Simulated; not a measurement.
# Sr₂ZnWO₆: relaxation

Run with:

```bash
dft run input.yaml --threads 2 --pin off --max-ram 3584MiB --backend cpu --events-out ev --progress --plain --runs-dir out
```

input.yaml:

```yaml
crystal:
  lattice:
    - [0.0, 4.005288, 4.005288]
    - [4.005288, 0.0, 4.005288]
    - [4.005288, 4.005288, 0.0]
  atoms:
    - { symbol: Zn, position: [0.5, 0.5, 0.5] }
    - { symbol: W, position: [0.0, 0.0, 0.0] }
    - { symbol: O, position: [0.725, 0.275, 0.275] }
    - { symbol: O, position: [0.275, 0.725, 0.275] }
    - { symbol: O, position: [0.275, 0.725, 0.725] }
    - { symbol: O, position: [0.725, 0.275, 0.725] }
    - { symbol: O, position: [0.275, 0.275, 0.725] }
    - { symbol: O, position: [0.725, 0.725, 0.275] }
    - { symbol: Sr, position: [0.25, 0.25, 0.25] }
    - { symbol: Sr, position: [0.75, 0.75, 0.75] }
  symmetry: { tolerance: 0.0003 }
kpoints:
  mp_grid: { grid: [7, 7, 7], shift: [0, 0, 0] }
magnetization:
  spin_polarized: false
scf:
  occupations: { method: fermi_dirac }
  lower_state_search: "off"
hamiltonian:
  pseudopotentials: { kind: paw }
  xc: pbe
basis:
  ecutwfc: 420
  fft_grid_basis: typed
relax:
  max_steps: 80
  f_tol: 0.03
output:
  forces: true
  stress: true
  eigenvalues: true
  bader: true
  populations: true
  elf: true
  write_potential: true
  volumetric_format: npy
  dos:
    e_range: [-12, 8]
    de: 0.05
    projected: { site_lists: { O: [O], Sr: [Sr], W: [W], Zn: [Zn] } }
checkpoint:
  read: saved_state
```

Origin of the cell: a database entry, scaled a little.

The smearing width isn't typed, so it takes its default of 0.1 eV.

The saved state is a converged single point of the same cell.

Steps:

| step | ΔF (meV/atom) | max force component (eV/Å) | SCF iterations | step was |
| --- | --- | --- | --- | --- |
| 1 | 0.0 | 8.610 | 6 | accepted |
| 2 | -611.3 | 4.261 | 6 | accepted |
| 3 | -747.6 | 2.035 | 7 | accepted |
| 4 | -774.4 | 0.233 | 6 | accepted |
| 5 | -774.8 | 0.001 | 6 | accepted |
| 6 | -774.8 | 0.001 | 6 | accepted |

The starting structure.

Space group Fm-3m (No. 225); the run's cell has a = 5.664 Å, b = 5.664 Å, c = 5.664 Å, α = 60.00°, β = 60.00°, γ = 60.00°. Shortest distances: O–Zn 1.80 Å, O–W 2.20 Å, O–O 2.55 Å, O–Sr 2.84 Å, Sr–Zn 3.47 Å, Sr–W 3.47 Å.

After:

Space group Fm-3m (No. 225); the run's cell has a = 5.664 Å, b = 5.664 Å, c = 5.664 Å, α = 60.00°, β = 60.00°, γ = 60.00°. Shortest distances: O–W 1.92 Å, O–Zn 2.08 Å, O–O 2.72 Å, O–Sr 2.83 Å, Sr–Zn 3.47 Å, Sr–W 3.47 Å.

```xyz
10
Lattice="0.0000 4.0053 4.0053 4.0053 0.0000 4.0053 4.0053 4.0053 0.0000" Properties=species:S:1:pos:R:3 pbc="T T T"
Zn    4.0053    4.0053    4.0053
W     0.0000    0.0000    0.0000
O     1.9244    4.0053    4.0053
O     4.0053    1.9244    4.0053
O     6.0862    4.0053    4.0053
O     4.0053    6.0862    4.0053
O     4.0053    4.0053    1.9244
O     4.0053    4.0053    6.0862
Sr    2.0026    2.0026    2.0026
Sr    6.0079    6.0079    6.0079
```

| Item | Value |
| --- | --- |
| Free energy lowered by | 774.8 meV/atom |
| Final pressure | 0.80 GPa |
| Relaxation steps listed | 6 |
| Formation energy (elements under the same functional, gases as molecules, uncorrected) | -2.430 eV/atom |

Caveats: no spin-orbit coupling, though heavy elements are present; the SCF threshold is looser than advised for a stress; the relaxation held the start's symmetry, so the end may be a saddle point.

Time: 53 s on 2 threads of Intel(R) Xeon(R) Platinum 8488C (Sapphire Rapids), on a shared host, peak memory 0.58 GiB, from a saved density.
